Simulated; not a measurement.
Runs of the program on TlFe2S2. Symmetry: I4/mmm, No. 139, tetragonal system. The conventional cell has a = 3.626 Å, b = 3.626 Å, c = 14.529 Å, α = 90.00°, β = 90.00°, γ = 90.00°. Tl (site symmetry 4/mmm) has 8 S at 3.34 Å and 4 Tl at 3.63 Å as nearest neighbours. Fe (site symmetry -4m2) is surrounded by 4 S at 2.35 Å and 4 Fe at 2.56 Å. S (site symmetry 4mm) has 4 Fe at 2.35 Å as nearest neighbours. The cell comes from a database or a generator and needn't be the stable form of this composition.

```csv
spin,fixed moment (μB),pressure (GPa),moment (μB),largest force (eV/Å)
"collinear, program default start",0.0,-9.4,0.00,3.04
"collinear, ferromagnetic start",3.0,(c),3.00,(a)
"collinear, ferromagnetic start",6.0,0.8,6.00,0.10
"collinear, ferromagnetic start",4.5,-3.4,4.50,(b)
"collinear, ferromagnetic start",7.5,5.7,7.50,0.17
```

Alike in all rows: task single point; level PBE; potentials or basis built-in PAW; cell as given; k mesh 9 × 9 × 9; cutoff (eV) 420; smearing fermi-dirac 0.05 eV.

**Question.** Fill in the values left out.

**Answer.** (a) 1.68; (b) 0.78; (c) -6.5.

Caveats: the total moment is fixed, so each spin has its own Fermi level; the thresholds are loose for stress; forces of over 1 eV/Å show positions far from the minimum, so gaps and moduli don't describe the material at rest (some runs).

Time and hardware: 5 timed runs behind this (PBE single point; inputs of 5 atoms) took 11 to 31 s of wall time each (median 17 s), on 2 threads of Arm Neoverse V1. Launch command: `dft run input.yaml --threads 2 --pin off --max-ram 5632MiB --backend cpu --events-out ev --progress --plain --runs-dir out`. The hosts were shared, so the times are rough. The program was a development build.
